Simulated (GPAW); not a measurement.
# YN (F-43m) in GPAW: a series of runs

The runs below take YN through single point, with PBE.

Everything below comes from runs of GPAW 26.7.0. Logs are shortened: lines on timing, memory, paths and dates and some standing lists are left out, and cuts for length are marked. The log counts tension as positive stress, the text compression.

### 1 The crystal as given

The structure is cubic, space group F-43m (No. 216). Conventional cell: a = 5.296 Å, b = 5.296 Å, c = 5.296 Å, α = 90.00°, β = 90.00°, γ = 90.00°. Around Y (site symmetry -43m) lie 4 N at 2.29 Å. N (site symmetry -43m) has 4 Y at 2.29 Å as nearest neighbours.

The cell comes from a database or a generator and needn't be the stable form of this composition.

### 2 Single point, PBE

File run.py:

```python
from ase import Atoms
from ase.dft.bandgap import bandgap
from ase.io import write
from ase.units import GPa
from gpaw import GPAW, PW

atoms = Atoms(['Y', 'N'],
              cell=[[0.0, 2.647993, 2.647993],
                    [2.647993, 0.0, 2.647993],
                    [2.647993, 2.647993, 0.0]],
              scaled_positions=[[0.0, 0.0, 0.0],
                                [0.25, 0.25, 0.25]],
              pbc=True)

calc = GPAW(mode=PW(600),
            xc='PBE',
            kpts={'size': (7, 7, 7), 'gamma': True},
            occupations={'name': 'fermi-dirac', 'width': 0.05},
            nbands=18,
            maxiter=120,
            txt='gpaw.txt')
atoms.calc = calc
energy = atoms.get_potential_energy()
forces = atoms.get_forces()
stress = atoms.get_stress()
calc.write('gs.gpw')
write('result.traj', atoms)
print(f'Energy: {energy:.6f} eV')
print('Forces (eV/A):')
print(forces.round(4))
print('Stress (GPa):', (stress / GPa).round(3))
print('Fermi level:', round(calc.get_fermi_level(), 4), 'eV')
print(f'Gap: {bandgap(calc)[0]:.4f} eV, direct: {bandgap(calc, direct=True)[0]:.4f} eV')
```

Potentials or basis: GPAW PAW data sets (gpaw-data 1.2.1), pw.

Started as:

```sh
> OMP_NUM_THREADS=1 python run.py
```

gpaw.txt:

```text
__  _  _
 | _ |_)|_||  |
 |__||  | ||/\| - 26.7.0

Input parameters:
  mode=PW(ecut=600.0),
  kpts=MonkhorstPack(size=(7, 7, 7), gamma=True),
  maxiter=120,
  nbands=18,
  occupations=Occupations(name='fermi-dirac', width=0.05),
  xc=XC(name='PBE')

Diagonalizing LCAO Hamiltonian
Converting LCAO to pw mode

           N

       Y

Atoms  # Å, Bohr magnetons
|   | symbol |        x |        y |        z |    initial magnetic moments |
|---|--------|----------|----------|----------|-----------------------------|
| 0 |      Y | 0.000000 | 0.000000 | 0.000000 | ( 0.0000,  0.0000,  0.0000) |
| 1 |      N | 1.323997 | 1.323997 | 1.323997 | ( 0.0000,  0.0000,  0.0000) |

Unit cell  # Å
| periodic |        x |        y |        z |  lengths |    angles |
|----------|----------|----------|----------|----------|-----------|
|      yes | 0.000000 | 2.647993 | 2.647993 | 3.744828 | 60.000000 |
|      yes | 2.647993 | 0.000000 | 2.647993 | 3.744828 | 60.000000 |
|      yes | 2.647993 | 2.647993 | 0.000000 | 3.744828 | 60.000000 |

Number of symmetries: 24
Symmetry operations  # r_c * U_cc + t_c -> r_c
|    | kind |            matrix            |
|----|------|------------------------------|
|  0 |  E   |  1, 0, 0,  0, 1, 0,  0, 0, 1 |
|  1 |  σ   |  1, 0, 0,  0, 0, 1,  0, 1, 0 |
|  2 |  σ   |  1, 0,-1,  0, 1,-1,  0, 0,-1 |
|  3 |  C3  |  1, 0,-1,  0, 0,-1,  0, 1,-1 |
|  4 |  C3  |  1,-1, 0,  0,-1, 1,  0,-1, 0 |
|  5 |  σ   |  1,-1, 0,  0,-1, 0,  0,-1, 1 |
|  6 |  σ   |  0, 1, 0,  1, 0, 0,  0, 0, 1 |
|  7 |  C3  |  0, 1, 0,  0, 0, 1,  1, 0, 0 |
|  8 |  C2  |  0, 1,-1,  1, 0,-1,  0, 0,-1 |
|  9 |  S4  |  0, 1,-1,  0, 0,-1,  1, 0,-1 |
| 10 |  C3  |  0, 0, 1,  1, 0, 0,  0, 1, 0 |
| 11 |  σ   |  0, 0, 1,  0, 1, 0,  1, 0, 0 |
| 12 |  S4  |  0, 0,-1,  1, 0,-1,  0, 1,-1 |
| 13 |  C3  |  0, 0,-1,  0, 1,-1,  1, 0,-1 |
| 14 |  S4  |  0,-1, 1,  1,-1, 0,  0,-1, 0 |
| 15 |  C2  |  0,-1, 1,  0,-1, 0,  1,-1, 0 |
| 16 |  C3  |  0,-1, 0,  1,-1, 0,  0,-1, 1 |
| 17 |  S4  |  0,-1, 0,  0,-1, 1,  1,-1, 0 |
| 18 |  S4  | -1, 1, 0, -1, 0, 1, -1, 0, 0 |
| 19 |  C3  | -1, 1, 0, -1, 0, 0, -1, 0, 1 |
| 20 |  C3  | -1, 0, 1, -1, 1, 0, -1, 0, 0 |
| 21 |  S4  | -1, 0, 1, -1, 0, 0, -1, 1, 0 |
| 22 |  σ   | -1, 0, 0, -1, 1, 0, -1, 0, 1 |
| 23 |  C2  | -1, 0, 0, -1, 0, 1, -1, 1, 0 |

BZ-sampling:
  Number of BZ points: 343
  Number of IBZ points: 20

  Monkhorst-Pack size: [7, 7, 7]
  Monkhorst-Pack shift: [0, 0, 0]

K-points  # in reciprocal-cell coordinates
|     |                                coordinates |     weight |
|-----|--------------------------------------------|------------|
|   0 | (  0.00000000,   0.00000000,   0.00000000) | 0.00291545 |
|   1 | (  0.14285714,   0.14285714,   0.00000000) | 0.01749271 |
|   2 | (  0.14285714,   0.14285714,   0.14285714) | 0.02332362 |
|   3 | (  0.28571429,   0.14285714,   0.14285714) | 0.03498542 |
|   4 | (  0.28571429,   0.28571429,   0.00000000) | 0.01749271 |
|   5 | (  0.28571429,   0.28571429,   0.14285714) | 0.06997085 |
|   6 | (  0.28571429,   0.28571429,   0.28571429) | 0.02332362 |
|   7 | (  0.42857143,  -0.28571429,  -0.28571429) | 0.03498542 |
|   8 | (  0.42857143,   0.28571429,  -0.42857143) | 0.13994169 |
|   9 | (  0.42857143,   0.28571429,  -0.28571429) | 0.06997085 |
| ... |                                            |            |
|  19 | (  0.42857143,   0.42857143,   0.42857143) | 0.02332362 |

Plane wave coefficients: 1259
Cutoff: 600.0 eV

Spin-components: 1 (collinear spins)
Bands:           18
Projectors:      11
Spin-degeneracy: 2
Datatype:        complex128

Parallelization:
  kpt:    1
  domain: 1
  band:   1

Density:
  Valence electrons: 16.0
  Components: 1
  Grid points: [24 24 24]
  Charge: 0.0  # |e|

Potential:
  Grid points: [24 24 24]

species:
  Y:
    name:    Yttrium
    Z:       39.0
    valence: 11
    core:    28
    charge:  0.0  # [|e|]
    compensation charges:
      type: gauss
      rc: 0.40  # [Å]
      lmax: 2
    cutoffs:
      filter: 2.39  # [Å]
      core: 1.70  # [Å]
    projectors
    | kind |    occ | energy [eV] | rcut [Å] |
    |------|--------|-------------|----------|
    |   4s |  2.000 |     -47.973 |    1.328 |
    |   5s |  2.000 |      -4.101 |    1.328 |
    |   4p |  6.000 |     -27.921 |    1.318 |
    |   5p |  0.000 |      -1.441 |    1.318 |
    |   4d |  1.000 |      -2.517 |    1.286 |
    |    d |        |      24.695 |    1.286 |

    Using partial waves for Y as LCAO basis

  N:
    name:    Nitrogen
    Z:       7.0
    valence: 5
    core:    2
    charge:  0.0  # [|e|]
    compensation charges:
      type: gauss
      rc: 0.18  # [Å]
      lmax: 2
    cutoffs:
      filter: 1.11  # [Å]
      core: 0.96  # [Å]
    projectors
    | kind |    occ | energy [eV] | rcut [Å] |
    |------|--------|-------------|----------|
    |   2s |  2.000 |     -18.583 |    0.603 |
    |   2p |  3.000 |      -7.089 |    0.529 |
    |    s |        |       8.629 |    0.603 |
    |    p |        |      20.123 |    0.529 |
    |    d |        |       0.000 |    0.577 |

    Using partial waves for N as LCAO basis

Reference energy: -93573.105437  # eV

eigensolver:
  PPCG
  Converge bands: occupied
  niter=2

density mixing:
  MSR1-Mixer
  Pratt-step length: 0.05
  Maximum mixing coefficient: 0.75
  Old densities: 10
  SVD Regularization: 0.005
  Good broyden scale: 1.0
  Trust region scale: 1.0
  Backstep threshold: 4.0
  History deletion threshold: 6.0
  Fourier metric: weight=20.0, sigma=0.015

occupation numbers:
  Fermi-Dirac:
    width: 0.0500  # eV

poisson solver:
  ecut: 4800.0  # eV

xc functional:
  name: PBE with 2 nearest neighbor stencil

convergence criteria:
- Maximum [total energy] change in last 3 cyles: 0.0005 eV / valence electron
- Maximum integral of absolute [dens]ity change: 0.0001 electrons / valence electron
- Maximum integral of absolute [eigenst]ate change: 4e-08 eV^2 / valence electron
maximum number of iterations: 120

SCF iterations
|iter     | |      energy | eigst |  dens |
|---------|-|-------------|-------|-------|
|iter:   1| |  -18.978257 | -0.19 |       |
|iter:   2| |  -17.976266 | -1.94 | -0.73 |
|iter:   3| |  -15.944534 | -0.99 | -0.80 |
|iter:   4| |  -15.919480 | -2.68 | -1.38 |
|iter:   5| |  -15.919216 | -3.10 | -1.58 |
|iter:   6| |  -15.918849c| -4.81 | -2.59 |
|iter:   7| |  -15.918906c| -5.56 | -3.01 |
|iter:   8| |  -15.918907c| -7.22 | -3.81 |
|iter:   9| |  -15.918907c| -7.75c| -4.69c|

Converged in 9 steps
Energy contributions relative to reference atoms: (reference = -93573.105437)

Energy contributions:
  Kinetic:          10.828768
  Coulomb:         -11.261594
  Zero:             -0.257599
  External:          0.000000
  Xc:              -15.228482
  Entropy:          -0.000000
  Spinorbit:         0.000000
  ----------------------------
  Free energy:     -15.918907
  Extrapolated:    -15.918907

dipole moment: (-20.303283, -20.303283, -20.303283)  # |e|*Ang

Fermi level: 6.471
Eigenvalues  # (at kpt = [0.000, 0.000, 0.000])
| band index |      eig [eV] | occ [0-2] |
|------------|---------------|-----------|
|          0 |       -34.900 |     2.000 |
|          1 |       -14.796 |     2.000 |
|          2 |       -14.796 |     2.000 |
|          3 |       -14.796 |     2.000 |
|          4 |        -6.375 |     2.000 |
|          5 |         3.962 |     2.000 |
[... 8 lines left out ...]
|         14 |        19.977 |     0.000 |
|         15 |        19.977 |     0.000 |
|        ... |               |           |
|         17 |        20.368 |     0.000 |

Gap: 2.122 eV
Transition (v -> c):
  (s=0, k=9, n=7, [0.43, 0.29, -0.29]) -> (s=0, k=0, n=8, [0.00, 0.00, 0.00])
Direct/indirect transitions are different
Direct gap: 2.378 eV
Transition at: (s=0, k=15, n=7, [0.43, 0.43, -0.14])

Forces  # eV/Ang
|       x |       y |       z |
|---------|---------|---------|
| 0.00000 | 0.00000 | 0.00000 |  # Y    0
| 0.00000 | 0.00000 | 0.00000 |  # N    1

Stress tensor  # eV/Ang^3
|         x |         y |         z |
|-----------|-----------|-----------|
|  0.033100 |  0.000000 | -0.000000 |
|  0.000000 |  0.033100 | -0.000000 |
| -0.000000 | -0.000000 |  0.033100 |

# Writing to gs.gpw (mode='')
```

stdout:

```text
Energy: -15.918907 eV
Forces (eV/A):
[[0. 0. 0.]
 [0. 0. 0.]]
Stress (GPa): [ 5.303  5.303  5.303 -0.    -0.     0.   ]
Fermi level: 6.4709 eV
Gap: 2.1222 eV, direct: 2.3780 eV
```

It took 33 s on 1 thread of Intel Xeon at 2.50GHz (Skylake/Cascade Lake), shared host; peak memory 0.15 GiB.

Results:

```
Free energy            : -15.9189 eV
Pressure               : -5.3 GPa
Band gap on the k mesh : 2.12 eV, indirect (least direct gap 2.38 eV)
```

Caveat: the cutoff is short for stress and forces, so pressures can be off by a GPa or more; an odd mesh through Γ misses points on the zone boundary, where band edges often lie.

### 3 Single point, PBE

Edit run.py of step 2 so:

```diff
@@ -1,4 +1,3 @@
-from ase import Atoms
 from ase.dft.bandgap import bandgap
-from ase.io import write
+from ase.io import read, write
 from ase.units import GPa
@@ -6,11 +5,5 @@
 
-atoms = Atoms(['Y', 'N'],
-              cell=[[0.0, 2.647993, 2.647993],
-                    [2.647993, 0.0, 2.647993],
-                    [2.647993, 2.647993, 0.0]],
-              scaled_positions=[[0.0, 0.0, 0.0],
-                                [0.25, 0.25, 0.25]],
-              pbc=True)
+atoms = read('POSCAR')
 
-calc = GPAW(mode=PW(600),
+calc = GPAW(mode=PW(550),
             xc='PBE',
```

File POSCAR:

```
YN
1.0
    0.0000000000      2.6479930000      2.6479930000
    2.6479930000      0.0000000000      2.6479930000
    2.6479930000      2.6479930000      0.0000000000
Y N
1 1
Direct
    0.0000000000      0.0000000000      0.0000000000
    0.2500000000      0.2500000000      0.2500000000
```

Potentials or basis: GPAW PAW data sets (gpaw-data 1.2.1), pw.

Started as:

```sh
> OMP_NUM_THREADS=1 python run.py
```

gpaw.txt:

```text
__  _  _
 | _ |_)|_||  |
 |__||  | ||/\| - 26.7.0

Input parameters:
  mode=PW(ecut=550.0),
  kpts=MonkhorstPack(size=(7, 7, 7), gamma=True),
  maxiter=120,
  nbands=18,
  occupations=Occupations(name='fermi-dirac', width=0.05),
  xc=XC(name='PBE')

Diagonalizing LCAO Hamiltonian
Converting LCAO to pw mode

           N

       Y

Atoms  # Å, Bohr magnetons
|   | symbol |        x |        y |        z |    initial magnetic moments |
|---|--------|----------|----------|----------|-----------------------------|
| 0 |      Y | 0.000000 | 0.000000 | 0.000000 | ( 0.0000,  0.0000,  0.0000) |
| 1 |      N | 1.323997 | 1.323997 | 1.323997 | ( 0.0000,  0.0000,  0.0000) |

Unit cell  # Å
| periodic |        x |        y |        z |  lengths |    angles |
|----------|----------|----------|----------|----------|-----------|
|      yes | 0.000000 | 2.647993 | 2.647993 | 3.744828 | 60.000000 |
|      yes | 2.647993 | 0.000000 | 2.647993 | 3.744828 | 60.000000 |
|      yes | 2.647993 | 2.647993 | 0.000000 | 3.744828 | 60.000000 |

Number of symmetries: 24
Symmetry operations  # r_c * U_cc + t_c -> r_c
|    | kind |            matrix            |
|----|------|------------------------------|
|  0 |  E   |  1, 0, 0,  0, 1, 0,  0, 0, 1 |
|  1 |  σ   |  1, 0, 0,  0, 0, 1,  0, 1, 0 |
|  2 |  σ   |  1, 0,-1,  0, 1,-1,  0, 0,-1 |
|  3 |  C3  |  1, 0,-1,  0, 0,-1,  0, 1,-1 |
|  4 |  C3  |  1,-1, 0,  0,-1, 1,  0,-1, 0 |
|  5 |  σ   |  1,-1, 0,  0,-1, 0,  0,-1, 1 |
|  6 |  σ   |  0, 1, 0,  1, 0, 0,  0, 0, 1 |
|  7 |  C3  |  0, 1, 0,  0, 0, 1,  1, 0, 0 |
|  8 |  C2  |  0, 1,-1,  1, 0,-1,  0, 0,-1 |
|  9 |  S4  |  0, 1,-1,  0, 0,-1,  1, 0,-1 |
| 10 |  C3  |  0, 0, 1,  1, 0, 0,  0, 1, 0 |
| 11 |  σ   |  0, 0, 1,  0, 1, 0,  1, 0, 0 |
| 12 |  S4  |  0, 0,-1,  1, 0,-1,  0, 1,-1 |
| 13 |  C3  |  0, 0,-1,  0, 1,-1,  1, 0,-1 |
| 14 |  S4  |  0,-1, 1,  1,-1, 0,  0,-1, 0 |
| 15 |  C2  |  0,-1, 1,  0,-1, 0,  1,-1, 0 |
| 16 |  C3  |  0,-1, 0,  1,-1, 0,  0,-1, 1 |
| 17 |  S4  |  0,-1, 0,  0,-1, 1,  1,-1, 0 |
| 18 |  S4  | -1, 1, 0, -1, 0, 1, -1, 0, 0 |
| 19 |  C3  | -1, 1, 0, -1, 0, 0, -1, 0, 1 |
| 20 |  C3  | -1, 0, 1, -1, 1, 0, -1, 0, 0 |
| 21 |  S4  | -1, 0, 1, -1, 0, 0, -1, 1, 0 |
| 22 |  σ   | -1, 0, 0, -1, 1, 0, -1, 0, 1 |
| 23 |  C2  | -1, 0, 0, -1, 0, 1, -1, 1, 0 |

BZ-sampling:
  Number of BZ points: 343
  Number of IBZ points: 20

  Monkhorst-Pack size: [7, 7, 7]
  Monkhorst-Pack shift: [0, 0, 0]

K-points  # in reciprocal-cell coordinates
|     |                                coordinates |     weight |
|-----|--------------------------------------------|------------|
|   0 | (  0.00000000,   0.00000000,   0.00000000) | 0.00291545 |
|   1 | (  0.14285714,   0.14285714,   0.00000000) | 0.01749271 |
[... 79 lines left out ...]
    |    p |        |      20.123 |    0.529 |
    |    d |        |       0.000 |    0.577 |

    Using partial waves for N as LCAO basis

Reference energy: -93573.105437  # eV

eigensolver:
  PPCG
  Converge bands: occupied
  niter=2

density mixing:
  MSR1-Mixer
  Pratt-step length: 0.05
  Maximum mixing coefficient: 0.75
  Old densities: 10
  SVD Regularization: 0.005
  Good broyden scale: 1.0
  Trust region scale: 1.0
  Backstep threshold: 4.0
  History deletion threshold: 6.0
  Fourier metric: weight=20.0, sigma=0.015

occupation numbers:
  Fermi-Dirac:
    width: 0.0500  # eV

poisson solver:
  ecut: 4400.0  # eV

xc functional:
  name: PBE with 2 nearest neighbor stencil

convergence criteria:
- Maximum [total energy] change in last 3 cyles: 0.0005 eV / valence electron
- Maximum integral of absolute [dens]ity change: 0.0001 electrons / valence electron
- Maximum integral of absolute [eigenst]ate change: 4e-08 eV^2 / valence electron
maximum number of iterations: 120

SCF iterations
|iter     | |      energy | eigst |  dens |
|---------|-|-------------|-------|-------|
|iter:   1| |  -18.758641 | -0.21 |       |
|iter:   2| |  -17.782428 | -1.95 | -0.74 |
|iter:   3| |  -15.793256 | -1.00 | -0.80 |
|iter:   4| |  -15.768128 | -2.70 | -1.38 |
|iter:   5| |  -15.767425 | -3.09 | -1.59 |
|iter:   6| |  -15.767096c| -4.84 | -2.61 |
|iter:   7| |  -15.767157c| -5.58 | -3.01 |
|iter:   8| |  -15.767158c| -7.24 | -3.81 |
|iter:   9| |  -15.767158c| -7.77c| -4.69c|

Converged in 9 steps
Energy contributions relative to reference atoms: (reference = -93573.105437)

Energy contributions:
  Kinetic:           9.954643
  Coulomb:         -10.270157
  Zero:             -0.287026
  External:          0.000000
  Xc:              -15.164618
  Entropy:          -0.000000
  Spinorbit:         0.000000
  ----------------------------
  Free energy:     -15.767158
  Extrapolated:    -15.767158

dipole moment: (-20.314783, -20.314783, -20.314783)  # |e|*Ang

Fermi level: 6.472
Eigenvalues  # (at kpt = [0.000, 0.000, 0.000])
| band index |      eig [eV] | occ [0-2] |
|------------|---------------|-----------|
|          0 |       -34.895 |     2.000 |
|          1 |       -14.792 |     2.000 |
|          2 |       -14.792 |     2.000 |
|          3 |       -14.792 |     2.000 |
|          4 |        -6.404 |     2.000 |
|          5 |         3.972 |     2.000 |
[... 8 lines left out ...]
|         14 |        19.984 |     0.000 |
|         15 |        19.984 |     0.000 |
|        ... |               |           |
|         17 |        20.370 |     0.000 |

Gap: 2.113 eV
Transition (v -> c):
  (s=0, k=9, n=7, [0.43, 0.29, -0.29]) -> (s=0, k=0, n=8, [0.00, 0.00, 0.00])
Direct/indirect transitions are different
Direct gap: 2.374 eV
Transition at: (s=0, k=15, n=7, [0.43, 0.43, -0.14])

Forces  # eV/Ang
|        x |        y |        z |
|----------|----------|----------|
|  0.00000 | -0.00000 | -0.00000 |  # Y    0
| -0.00000 | -0.00000 | -0.00000 |  # N    1

Stress tensor  # eV/Ang^3
|        x |         y |         z |
|----------|-----------|-----------|
| 0.048437 |  0.000000 |  0.000000 |
| 0.000000 |  0.048437 | -0.000000 |
| 0.000000 | -0.000000 |  0.048437 |

# Writing to gs.gpw (mode='')
```

It took 29 s on 1 thread of Intel Xeon at 2.50GHz (Skylake/Cascade Lake), shared host; peak memory 0.15 GiB.

These settings aren't checked as converged: the numbers below hold their error.

What came out:

```
Free energy            : -15.7672 eV
Pressure               : -7.8 GPa
Band gap on the k mesh : 2.11 eV, indirect (least direct gap 2.37 eV)
```

Caveat: the cutoff is short for stress and forces, so pressures can be off by a GPa or more; an odd mesh through Γ misses points on the zone boundary, where band edges often lie.
